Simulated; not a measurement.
An 8-atom cell of KAlO₂ started from a crystallographic database at its r2SCAN geometry, run in a PAW code at 2 levels of theory. (Simulation; spin polarisation is off.)

The r2SCAN input:
```yaml
crystal:
  lattice:
    - [0.0, 3.9897077479, 3.9897077479]
    - [3.9897077479, 0.0, 3.9897077479]
    - [3.9897077479, 3.9897077479, 0.0]
  atoms:
    - { symbol: K, position: [0.0, 0.0, 0.0] }
    - { symbol: K, position: [0.25, 0.25, 0.25] }
    - { symbol: Al, position: [0.75, 0.75, 0.75] }
    - { symbol: Al, position: [0.5, 0.5, 0.5] }
    - { symbol: O, position: [0.625, 0.625, 0.625] }
    - { symbol: O, position: [0.125, 0.625, 0.625] }
    - { symbol: O, position: [0.625, 0.625, 0.125] }
    - { symbol: O, position: [0.625, 0.125, 0.625] }
kpoints:
  mp_grid: { grid: [6, 6, 6] }
  band_path:
    path:
      - [0.0, 0.0, 0.0]
      - [0.5, 0.0, 0.5]
      - [0.625, 0.25, 0.625]
      - [0.375, 0.375, 0.75]
      - [0.5, 0.5, 0.5]
      - [0.5, 0.25, 0.75]
      - [0.0, 0.0, 0.5]
    npoints: 1
hamiltonian:
  xc: r2scan
scf:
  occupations: { method: fixed }
  n_extra_bands: 6
output:
  forces: true
  stress: true
  eigenvalues: true
```

Main results, then, where recorded, the levels near the gap in eV from the Fermi energy (columns number the bands from 0), one row a point of the path (Γ, X, U, K, L, W, L):
```
Crystal: 8 atoms, lattice volume = 127.014 Å³
Symmetry: 48 space group operations
Space group: Fd-3m (ITA 227)
```
```
Basis set: ecut = 500 eV, 3215 PW (Γ)
Bands: 30, of which v1, the nominal top of the filled ones, is band 24 counted from 1 (23 counted from 0)
k-points: 16 of 216
Free energy (F): -6451.565168 eV
Fermi energy:    3.941925 eV
--- Stress (GPa, compression-positive) ---
        0.007446       0.000000       0.000000
        0.000000       0.007446       0.000000
        0.000000       0.000000       0.007446
  P = ⅓ Tr σ = 0.0074 GPa (0.074 kbar)
```
```tsv
band_19	band_20	band_21	band_22	band_23	band_24	band_25	band_26
-1.371	-1.371	-0.008	-0.008	-0.008	3.717	7.074	7.074
-1.883	-1.193	-1.193	-0.485	-0.485	6.782	6.782	6.921
-1.506	-1.261	-1.009	-0.876	-0.371	6.629	6.651	6.810
-1.506	-1.261	-1.009	-0.876	-0.371	6.629	6.651	6.810
-1.599	-1.599	-0.769	-0.769	0.000	6.087	6.299	6.772
-1.685	-1.128	-1.128	-0.635	-0.635	6.673	6.673	6.933
-1.599	-1.599	-0.769	-0.769	0.000	6.087	6.299	6.772
```

With r2SCAN the valence top lies at L and the conduction bottom at Γ, 3.72 eV higher; the smallest vertical gap, at Γ, is 3.73 eV. Least and direct gap differ so little that the kind isn't settled.

**Question.** In the first input these blocks are replaced (the band path and keys that only write files left aside):
```yaml
kpoints:
  mp_grid: { grid: [4, 4, 4] }
hamiltonian:
  xc: pbe0
```
What comes out?

**Answer.**
```
Basis set: ecut = 420 eV, 2445 PW (Γ)
Bands: 30, of which v1, the nominal top of the filled ones, is band 24 counted from 1 (23 counted from 0)
k-points: 8 of 64
Exchange kernel: α = 0.2500, full range, Wigner–Seitz truncation, v(0) = 14015.2533 eV·Å³, q-mesh 4×4×4
hybrid outer 1: dexx = +1.993e-2 eV, tail = 2.86e-5 eV
hybrid outer 2: dexx = +4.626e-7 eV, tail = 1.16e-8 eV, Δε = 1.97e-3 eV
Free energy (F): -6433.503215 eV
Fermi energy:    2.776746 eV
--- Stress (GPa, compression-positive) ---
        0.281197       0.000000       0.000000
        0.000000       0.281197       0.000000
        0.000000       0.000000       0.281197
  P = ⅓ Tr σ = 0.2812 GPa (2.812 kbar)
```
```tsv
band_19	band_20	band_21	band_22	band_23	band_24	band_25	band_26
-1.432	-1.432	-0.008	-0.008	-0.008	5.301	8.934	8.934
-1.994	-1.264	-1.264	-0.509	-0.509	8.487	8.487	8.739
-1.592	-1.330	-1.067	-0.923	-0.391	8.334	8.351	8.650
-1.592	-1.330	-1.067	-0.923	-0.391	8.334	8.351	8.650
-1.690	-1.690	-0.806	-0.806	0.000	7.758	7.966	8.558
-1.784	-1.187	-1.187	-0.671	-0.671	8.382	8.382	8.791
-1.690	-1.690	-0.806	-0.806	0.000	7.758	7.966	8.558
```
PBE0 gives an indirect gap of 5.30 eV, from L to Γ; the least direct gap is 5.31 eV at Γ. Least and direct gap differ so little that the kind isn't settled. The mean stress, +0.3 GPa, is small, and the program warns that its thresholds are loose for a hybrid's stress.

The hybrids run on coarser meshes, which limits their stresses and small splittings of levels.

Totals of different functionals can't be compared.

The meshes of the hybrids are coarse, so their gaps aren't converged to the digits shown.

Wall-clock times with 8 atoms in the input: PBE band structure, 3.8 s on 2 threads; r2SCAN single point, 4.7 s on 2 threads; PBE relaxation, 9.9 s on 2 threads; r2SCAN relaxation, 15 s on 2 threads; PBE0 single point, 23 s on one NVIDIA H100 GPU, with 2 threads. They ran on 2 threads of AMD EPYC 7R13 (Zen 3), plus one NVIDIA H100 GPU for one of the runs. Each time covers all that its run computed. The hosts were shared with other jobs. The program was a development build.
